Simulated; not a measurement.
## In₂Pt: strain energy, fitted

In₂Pt, Fm-3m, a = 6.477 Å. The structure is a COD entry; whether it is the stable form wasn't checked. The program: PBE, PAW, 420 eV, Γ-centred 8×8×6 mesh on 6 atoms, Gaussian smearing 0.10 eV; no spin polarisation. Series: equal strain along all axes, cell held, atoms fixed by symmetry; x is the strain in per cent. y is the free energy over the unstrained cell, V0 = 22.641 Å³/atom.

```
x (%) y (meV/atom)
 -4.5             ?
 -3.0         59.67
 -1.5         13.93
  0.0          0.00
  1.5         12.01
  3.0         44.88
  4.5         94.28
```

Question: Fit y = c2 x² + c3 x³ to the other rows, turn c2 into a modulus, and predict the missing energy.

Answer: Least squares on the rows shown. y = 5.8278 x² − 0.26251 x³. In eV per unit strain² c2 is 58.28; the stiffness is B for this strain (E = 9/2 B V0 ε², shape held): 2 × 58.28 × 160.2 / (9 × 22.641) = 92 GPa. At x = -4.5 the fit asked for gives 141.93 meV/atom. The run gave 143.82 meV/atom, so the fit is 1.89 meV/atom too low, 1.3 % of the span of the series, against an rms of 0.26 meV/atom on the fitted rows. The row lies outside the fitted range. With a term in x⁴ added, a fit to the same known rows predicts 144.21 meV/atom, so most of the miss is curvature that the known rows already hold.

Spin–orbit coupling is left out, which can shift energies with elements as heavy as these.

Timing: 7 of the runs behind this (PBE single point; inputs of 6 atoms) took 16 to 30 s of wall time each (median 19 s), on one thread (processor not recorded). The program was a development build.
